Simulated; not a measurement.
# HfZrC2: the cost of one run

Computed with an electronic-structure code (DFT PBE, scalar-relativistic, plane waves, PAW, unless a step's input says otherwise).

**1. The starting structure**

It takes space group P4/mmm (No. 123, tetragonal). The conventional cell has a = 3.306 Å, b = 3.306 Å, c = 4.668 Å, α = 90.00°, β = 90.00°, γ = 90.00°. Around Zr (site symmetry 4/mmm) lie 6 C at 2.33 to 2.34 Å. Hf (site symmetry 4/mmm) is surrounded by 6 C at 2.33 to 2.34 Å. C (site symmetry 4/mmm) has 2 Hf at 2.33 Å and 4 Zr at 2.34 Å in its first shell of neighbours. C (site symmetry 4/mmm) is surrounded by 2 Zr at 2.33 Å and 4 Hf at 2.34 Å.

Structure file:

```
Zr Hf C
1.0
     3.30630    0.00000    0.00000
     0.00000    3.30630    0.00000
     0.00000    0.00000    4.66789
Zr Hf C
1 1 2
Direct
  0.50000 0.50000 0.50000
  0.00000 0.00000 0.00000
  0.00000 0.00000 0.50000
  0.50000 0.50000 0.00000
```

The start is a polymorph listed in a database, not an invented cell.

**2. The guess as it stands, on a coarse mesh**

The input, input.yaml:

```yaml
crystal:
  lattice:
    - [3.30629826, 0.0, 0.0]
    - [0.0, 3.30629826, 0.0]
    - [0.0, 0.0, 4.66789293]
  atoms:
    - { symbol: Zr, position: [0.5, 0.5, 0.5] }
    - { symbol: Hf, position: [0.0, 0.0, 0.0] }
    - { symbol: C, position: [0.0, 0.0, 0.5] }
    - { symbol: C, position: [0.5, 0.5, 0.0] }
basis:
  ecutwfc: 420
kpoints:
  mp_grid: { grid: [6, 6, 4] }
hamiltonian:
  xc: pbe
scf:
  occupations: { method: gaussian, width: 0.1 }
  lower_state_search: "off"
output:
  forces: true
  stress: true
  eigenvalues: true
```

Command:

```sh
dft run input.yaml --threads 1 --pin off --max-ram 2560MiB --backend cpu --events-out ev --progress --plain --runs-dir out
```

**Question.** How long does this run take on 1 thread of Arm Neoverse V1, shared host, and how much memory does it need?

About 2.4 s, with a peak of 0.35 GiB.
